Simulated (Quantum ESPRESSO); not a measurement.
AlIr under changes of volume

One of the cells (13.427 Å³/atom); the others are scaled copies at fixed shape and fractional positions:

```
Ir Al
1.0
     2.99455    0.00000    0.00000
     0.00000    2.99455    0.00000
     0.00000    0.00000    2.99455
Ir Al
1 1
Direct
  0.50000 0.50000 0.50000
  0.00000 0.00000 0.00000
```

The cell comes from a database or a generator and needn't be the stable form of this composition.

- Program: Quantum ESPRESSO 7.5
- Functional: r2SCAN
- Potentials or basis: SG15 PBE 1.2
- Cutoff: 1020 eV
- Density cutoff: 4082 eV
- k mesh: 7 × 7 × 7
- Occupations: fermi-dirac, width 0.05 eV
- Spin: no spin polarisation

```csv
volume (Å³/atom),energy over the lowest point (meV/atom),pressure (GPa)
12.621,41.95,17.8
12.890,17.81,11.1
13.158,4.18,5.2
13.427,0.00,-0.1
13.695,?,?
13.964,16.05,-9.2
14.232,34.59,-13.0
```

Question: What does the run at 13.695 Å³/atom give?

Answer: Energy over the lowest point 4.25 meV/atom; pressure -4.9 GPa.

Worked out: A Birch-Murnaghan fit of order 3 (a polynomial in V^(-2/3)) to the other rows has its minimum at 13.42 Å³/atom with B0 = V·E''(V) = 252 GPa and B' = 4.5. It gives 4.22 meV/atom at 13.695 Å³/atom, against the run's 4.25, and -dE/dV = -4.9 GPa, against -4.9.

Energies are extrapolated to zero smearing.

Caveats: the potentials were made for another functional, which shifts forces and pressure.

Timing: 7 timed runs behind this (r2SCAN single point; inputs of 2 atoms) took 63 to 73 s of wall time each (median 66 s), on 2 MPI ranks of Intel Xeon Platinum 8375C (Ice Lake). Launch command: `OMP_NUM_THREADS=1 mpirun -n 2 pw.x -nk 2 -in pw.in > pw.out`. The hosts were shared, so the times are rough.
